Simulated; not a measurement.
# NaGa4: all-electron results

```yaml
crystal:
  lattice:
    - [-2.11150, 2.11150, 5.59500]
    - [2.11150, -2.11150, 5.59500]
    - [2.11150, 2.11150, -5.59500]
  atoms:
    - { symbol: Na, position: [0.00000, 0.00000, 0.00000] }
    - { symbol: Ga, position: [0.38100, 0.38100, 0.00000] }
    - { symbol: Ga, position: [0.61900, 0.61900, 0.00000] }
    - { symbol: Ga, position: [0.75000, 0.25000, 0.50000] }
    - { symbol: Ga, position: [0.25000, 0.75000, 0.50000] }
```

Atoms are numbered in the order listed.

The conventional cell has a = 4.223 Å, b = 4.223 Å, c = 11.190 Å, α = 90.00°, β = 90.00°, γ = 90.00°. Na (atom 1) has 16 Ga at 3.27 to 3.50 Å as nearest neighbours. Ga (atom 2) is surrounded by 5 Ga at 2.57 to 2.66 Å. Ga (atom 4) has 4 Ga at 2.57 Å as nearest neighbours.

The geometry is COD entry 2106081, unchecked; take it as a test cell.

Methods: DFT, PBE, all-electron LAPW, scalar-relativistic; DFT, PBE, PAW with the program's default frozen-core files, scalar-relativistic.

For LAPW: a Γ-centred 9×9×11 k mesh, Fermi–Dirac smearing of 0.05 eV, basis error target 0.5 meV/atom, no spin polarisation; this mesh doesn't keep the crystal's whole symmetry, which leaves small spurious terms. PAW takes a cutoff of 420 eV at this cell. The runs share mesh, smearing and spin set-up. Values come from LAPW unless marked.

```
Pressure at this cell                                                                                                  : 2.84 GPa
Band gap                                                                                                               : none: with an odd electron count and no spin polarisation the bands can't all be full, a metal in this set-up (spin order or a larger cell could open a gap)
Stress xx, yy, zz (compression positive)                                                                               : 3.15, 3.15, 2.23 GPa
Largest force                                                                                                          : 0.0475 Ry/bohr on Ga2
Density of states at the Fermi level (0.2 eV bin)                                                                      : 1.15 states/eV per cell
Löwdin charges (with 0.05 e of the cell spilling out of the atomic basis, so their sizes and signs hang on that basis) : Na1 0.83, Ga2 -0.31, Ga4 -0.07 e
Bader charges (from the PAW run)                                                                                       : Na1 +0.81, Ga2 -0.32, Ga4 -0.09 e
Volume per atom                                                                                                        : 134.7 bohr³
```

Time and hardware: of two timed runs behind this (inputs of 5 atoms), the shorter needed 52 s of wall time and the longer 3.3 min, on 2 threads (processor not recorded). The program was a development build.
